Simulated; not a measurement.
## TaS2: equation of state with PBE

TaS2:

```xyz
6
Lattice="3.3385 0.0000 0.0000 -1.6693 2.8912 0.0000 0.0000 0.0000 12.5511" Properties=species:S:1:pos:R:3 pbc="T T T"
Ta    0.0000    0.0000    9.4133
Ta    0.0000    0.0000    3.1378
S     0.0000    1.9275    4.6874
S     1.6693    0.9637   10.9630
S     1.6693    0.9637    7.8637
S     0.0000    1.9275    1.5881
```

The cell is a database's computed one.

* Program: an electronic-structure code
* Task: equation of state
* Functional: PBE
* Potentials or basis: PseudoDojo standard
* Cutoff: 789 eV
* Density cutoff: 3157 eV
* k mesh: 9 × 9 × 3
* Occupations: fermi-dirac, width 0.05 eV
* Spin: no spin polarisation

| Property | Result |
| --- | --- |
| Equilibrium volume | 20.42 Å³/atom |
| Bulk modulus at fixed shape and positions | 123 GPa |
| Pressure derivative of the bulk modulus | 4.2 |

Energy against volume, from the lowest point:
```csv
volume (Å³/atom),energy (meV/atom)
18.980,43.30
19.384,21.28
19.788,7.23
20.191,0.37
20.595,0.00
20.999,5.47
21.403,16.22
```

All runs of the series together: 31 s on 2 threads of INTEL(R) XEON(R) PLATINUM 8581C CPU @ 2.30GHz (Emerald Rapids), on a shared host.

Caveat: the cell was scaled at fixed shape and fractional positions, which overstates the stiffness of a crystal with free parameters, most of all of layers and chains; this functional lacks dispersion, which binds the layers, so the pressure and a relaxed spacing across them are unreliable. Spin-orbit coupling is left out, which matters for the levels of Ta.
